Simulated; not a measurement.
Orbital-resolved density of states of AgSbTe$_{2}$

```yaml
crystal:
  lattice:
    - [2.14490, 1.23836, 7.00533]
    - [-2.14490, 1.23836, 7.00533]
    - [0.00000, -2.47672, 7.00533]
  atoms:
    - { symbol: Ag, position: [0.50000, 0.50000, 0.50000] }
    - { symbol: Sb, position: [0.00000, 0.00000, 0.00000] }
    - { symbol: Te, position: [0.24998, 0.24998, 0.24998] }
    - { symbol: Te, position: [0.75002, 0.75002, 0.75002] }
```

Atoms are numbered in the order listed.

The structure is an experimental refinement, used without relaxation. Its inner coordinates are ideal values, not refined ones.

Spin–orbit coupling is left out, though it moves levels of the heavy atoms by tenths of an eV or more.

Method: DFT, PBE, all-electron LAPW, scalar-relativistic.

The runs use a Γ-centred 11×11×11 k mesh, Fermi–Dirac smearing of 0.03 eV, basis error target 0.5 meV/atom, no spin polarisation.

States per eV for one atom of each kind, in 0.4 eV bins named by their centres, from the Fermi level, projected on a minimal set of Löwdin-orthogonalised atomic shells; orbitals are real harmonics on the Cartesian axes, equal curves share a column, and empty bins are left out, as is all above 5.6 eV, near the top of the computed bands.

Ag1 4d:

```
# E all dz2 dxz=dyz dx2-y2=dxy
-11.9 0.01 0.00 0.00 0.00
-11.5 0.02 0.00 0.01 0.00
-11.1 0.07 0.00 0.02 0.01
-9.5 0.01 0.00 0.00 0.00
-9.1 0.01 0.00 0.00 0.00
-8.7 0.01 0.00 0.00 0.00
-8.3 0.01 0.00 0.00 0.00
-7.9 0.01 0.00 0.00 0.00
-5.5 0.29 0.05 0.11 0.01
-5.1 0.83 0.09 0.20 0.17
-4.7 4.04 0.38 1.02 0.81
-4.3 7.24 1.71 1.48 1.28
-3.9 7.15 1.70 1.04 1.69
-3.5 2.18 0.72 0.33 0.40
-3.1 0.99 0.15 0.22 0.20
-2.7 0.47 0.07 0.09 0.11
-2.3 0.33 0.05 0.08 0.07
-1.9 0.24 0.02 0.06 0.05
-1.5 0.20 0.01 0.06 0.04
-1.1 0.26 0.01 0.08 0.04
-0.7 0.20 0.01 0.06 0.03
-0.3 0.10 0.01 0.03 0.01
0.1 0.02 0.00 0.01 0.00
0.5 0.01 0.00 0.00 0.00
0.9 0.03 0.00 0.01 0.00
1.3 0.02 0.00 0.01 0.00
1.7 0.04 0.00 0.01 0.01
2.1 0.04 0.00 0.01 0.01
2.5 0.04 0.00 0.01 0.01
2.9 0.02 0.00 0.01 0.00
3.3 0.01 0.00 0.00 0.00
4.1 0.01 0.00 0.00 0.00
4.5 0.01 0.00 0.00 0.00
```

Sb2 5p:

```
# E all pz px=py
-13.1 0.01 0.00 0.00
-12.7 0.04 0.00 0.02
-12.3 0.07 0.00 0.04
-11.9 0.11 0.01 0.05
-11.5 0.29 0.13 0.08
-11.1 0.30 0.14 0.08
-9.5 0.01 0.00 0.00
-9.1 0.02 0.00 0.01
-8.7 0.02 0.00 0.01
-8.3 0.01 0.00 0.00
-5.5 0.57 0.26 0.15
-5.1 0.66 0.21 0.22
-4.7 0.72 0.21 0.25
-4.3 0.24 0.04 0.10
-3.9 0.26 0.04 0.11
-3.5 0.65 0.21 0.22
-3.1 0.76 0.27 0.24
-2.7 0.59 0.21 0.19
-2.3 0.55 0.19 0.18
-1.9 0.39 0.14 0.13
-1.5 0.21 0.08 0.07
-1.1 0.20 0.06 0.07
-0.7 0.14 0.04 0.05
-0.3 0.08 0.03 0.03
0.1 0.15 0.05 0.05
0.5 0.41 0.16 0.12
0.9 1.02 0.36 0.33
1.3 0.74 0.20 0.27
1.7 1.39 0.42 0.48
2.1 1.19 0.47 0.36
2.5 0.82 0.29 0.26
2.9 0.49 0.13 0.18
3.3 0.28 0.05 0.11
3.7 0.07 0.03 0.02
4.1 0.17 0.06 0.05
4.5 0.22 0.07 0.07
4.9 0.19 0.08 0.06
5.3 0.14 0.06 0.04
```

Te3 5p:

```
# E all pz px=py
-13.1 0.01 0.01 0.00
-12.7 0.03 0.01 0.01
-12.3 0.03 0.01 0.01
-11.9 0.03 0.01 0.01
-11.5 0.03 0.01 0.01
-11.1 0.01 0.00 0.01
-9.5 0.12 0.01 0.05
-9.1 0.11 0.02 0.04
-8.7 0.07 0.03 0.02
-8.3 0.08 0.06 0.01
-7.9 0.03 0.02 0.00
-5.5 0.54 0.11 0.21
-5.1 0.68 0.25 0.22
-4.7 1.00 0.36 0.32
-4.3 0.66 0.25 0.21
-3.9 0.42 0.14 0.14
-3.5 0.74 0.25 0.25
-3.1 0.77 0.25 0.26
-2.7 0.68 0.22 0.23
-2.3 0.80 0.26 0.27
-1.9 0.87 0.31 0.28
-1.5 0.85 0.30 0.27
-1.1 1.10 0.34 0.38
-0.7 0.76 0.26 0.25
-0.3 0.47 0.14 0.16
0.1 0.11 0.03 0.04
0.5 0.12 0.04 0.04
0.9 0.38 0.13 0.12
1.3 0.28 0.08 0.10
1.7 0.52 0.12 0.20
2.1 0.51 0.15 0.18
2.5 0.40 0.16 0.12
2.9 0.25 0.13 0.06
3.3 0.15 0.09 0.03
3.7 0.09 0.03 0.03
4.1 0.21 0.08 0.07
4.5 0.23 0.05 0.09
4.9 0.18 0.03 0.08
5.3 0.12 0.02 0.05
```

Ag1 5s:

```
# E all
-13.1 0.03
-12.7 0.05
-12.3 0.03
-11.9 0.03
-11.5 0.09
-11.1 0.06
-9.5 0.01
-9.1 0.01
-8.7 0.01
-8.3 0.04
-7.9 0.01
-5.5 0.08
-5.1 0.10
-4.7 0.15
-4.3 0.13
-3.9 0.10
-3.5 0.19
-3.1 0.11
-2.7 0.10
-2.3 0.12
-1.9 0.10
-1.5 0.06
-1.1 0.06
-0.7 0.03
-0.3 0.02
0.1 0.10
0.5 0.19
0.9 0.38
1.3 0.14
1.7 0.05
2.1 0.06
2.5 0.07
2.9 0.04
3.3 0.04
3.7 0.22
4.1 0.50
4.5 0.47
4.9 0.32
5.3 0.19
```

Sb2 5s:

```
# E all
-13.1 0.10
-12.7 0.25
-12.3 0.23
-11.9 0.21
-11.5 0.17
-11.1 0.10
-9.9 0.01
-9.5 0.91
-9.1 0.82
-8.7 0.52
-8.3 0.45
-7.9 0.14
-7.5 0.01
-5.1 0.01
-4.7 0.03
-4.3 0.13
-3.9 0.02
-3.5 0.02
-3.1 0.03
-2.7 0.03
-2.3 0.05
-1.9 0.06
-1.5 0.08
-1.1 0.10
-0.7 0.14
-0.3 0.16
0.1 0.03
0.5 0.01
0.9 0.03
1.3 0.01
1.7 0.01
2.1 0.01
2.5 0.01
2.9 0.01
4.1 0.02
4.5 0.01
4.9 0.01
```

Te3 5s:

```
# E all
-13.1 0.09
-12.7 0.24
-12.3 0.27
-11.9 0.38
-11.5 1.01
-11.1 1.74
-9.5 0.09
-9.1 0.15
-8.7 0.12
-8.3 0.13
-7.9 0.06
-7.5 0.01
-5.5 0.02
-5.1 0.02
-4.7 0.02
-4.3 0.04
-3.9 0.03
-3.5 0.04
-3.1 0.05
-2.7 0.03
-2.3 0.04
-1.9 0.04
-1.5 0.02
-1.1 0.02
-0.7 0.02
-0.3 0.01
0.1 0.01
0.5 0.03
0.9 0.06
1.3 0.03
1.7 0.04
2.1 0.03
2.5 0.02
2.9 0.01
3.3 0.01
3.7 0.01
4.1 0.02
4.5 0.01
4.9 0.01
```

Time and hardware: the run behind this (4 atoms in its input) took 3 min of wall time on one thread (processor not recorded). The program was a development build.
